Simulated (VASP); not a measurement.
A calculation with VASP 6.6.1 of SiC (Moissanite 3C) (ASE script, structure typed inline):

The input run.py:

```python
from ase import Atoms
from ase.calculators.vasp import Vasp
from ase.dft.bandgap import bandgap

atoms = Atoms(
    ['Si', 'C'],
    cell=[[0.0, 2.179, 2.179], [2.179, 0.0, 2.179], [2.179, 2.179, 0.0]],
    scaled_positions=[[0.0, 0.0, 0.0], [0.75, 0.75, 0.75]],
    pbc=True,
)
calc = Vasp(
    directory='calc',
    xc='lda',
    pp='LDA',
    setups='recommended',
    pp_version='54',
    prec='Accurate',
    encut=520,
    ediff=1e-06,
    ismear=0,
    sigma=0.02,
    lreal=False,
    lasph=True,
    nelm=80,
    algo='Normal',
    isif=2,
    lwave=False,
    lcharg=False,
    kpts=[10, 10, 10],
    gamma=True,
)
atoms.calc = calc

print('energy (eV):', atoms.get_potential_energy())
print('free energy (eV):', atoms.get_potential_energy(force_consistent=True))
print('forces (eV/A):')
print(atoms.get_forces())
print('stress (eV/A^3, Voigt):', atoms.get_stress())
print('Fermi level (eV):', calc.get_fermi_level())
gap, top, bottom = bandgap(calc)
print('band gap (eV):', gap, 'from (spin, k, band)', top, 'to', bottom)
```

Potentials or basis: VASP PAW LDA potentials, release 54 (Si, C).

Command:

```console
$ python run.py
```

Write the same calculation in another form: native input, structure from a POSCAR.

As run:

Contents of INCAR:

```
  ALGO = Normal
  EDIFF = 1E-7
  ENCUT = 520
  GGA = CA
  ISIF = 2
  ISMEAR = 0
  LASPH = True
  LCHARG = False
  LREAL = False
  LWAVE = False
  NBANDS = 11
  NELM = 80
  PREC = Accurate
  SIGMA = 0.02
```

KPOINTS

```
k-points
0
Gamma
  10 10 10
```

The input POSCAR:

```
SiC
1.0
    0.0000000000      2.1790000000      2.1790000000
    2.1790000000      0.0000000000      2.1790000000
    2.1790000000      2.1790000000      0.0000000000
Si C
1 1
Direct
    0.0000000000      0.0000000000      0.0000000000
    0.7500000000      0.7500000000      0.7500000000
```

Potentials or basis: VASP PAW LDA potentials, release 54 (Si, C).

The run is started by

```bash
$ cat potpaw_LDA.54/Si/POTCAR potpaw_LDA.54/C/POTCAR > POTCAR
$ mpirun -np 1 vasp_std > vasp.out
```

Both were run:

|  | ASE script, structure typed inline | native input, structure from a POSCAR |
| --- | --- | --- |
| Pressure | -4.0 GPa | -4.0 GPa |
| Band gap on the k mesh | 1.30 eV, indirect (least direct gap 4.50 eV) | 1.30 eV, indirect (least direct gap 4.50 eV) |

Keys that steer only the numerical path or the files written may differ.

Time and hardware: of two timed runs behind this (LDA single point; inputs of 2 atoms), the shorter needed 14 s of wall time and the longer 18 s, on one MPI rank of AMD EPYC 7R43 (Zen 3). The hosts were shared with other jobs.
